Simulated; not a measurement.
**Al3V (I4/mmm)**

Theory: DFT PBE, scalar-relativistic, plane waves, PAW.

Plane waves to 420 eV, a k mesh through Γ of 16×16×16 on the computed 4-atom cell and Gaussian smearing (0.10 eV); no spin polarisation.

The structure is relaxed at this level of theory with its symmetry kept. Whether it is the stable form of this composition wasn't checked.

The structure is tetragonal, space group I4/mmm (No. 139). Conventional cell: a = 3.768 Å, b = 3.768 Å, c = 8.310 Å, α = 90.00°, β = 90.00°, γ = 90.00°. Al (site symmetry 4/mmm) has 4 V at 2.66 Å and 8 Al at 2.80 Å as nearest neighbours. Around Al (site symmetry -4m2) lie 8 Al at 2.66 to 2.80 Å and 4 V at 2.80 Å. V (site symmetry 4/mmm) is surrounded by 12 Al at 2.66 to 2.80 Å.

* Volume per atom: 14.75 Å³
* Formation energy from the elements' standard states (uncorrected): -0.283 eV/atom
* Kohn–Sham band gap: none (metal)
* Density of states at the Fermi level: 0.39 states/eV per cell
* Löwdin character within 0.5 eV of the Fermi level: V 3d 79 %, Al 3p 16 %
* Bulk modulus: 120 GPa
* Its pressure derivative: 4.1
* Bader charges (e): Al (1 in the cell) 0.06, Al (2 in the cell) -0.05, V (1 in the cell) 0.04

A ferromagnetic start lost its moments in a first run, so spin was left out; other magnetic orders weren't tried.

Cost: 9 runs of about 7.6 core-minutes in all, on Arm Neoverse V2 (shared hosts).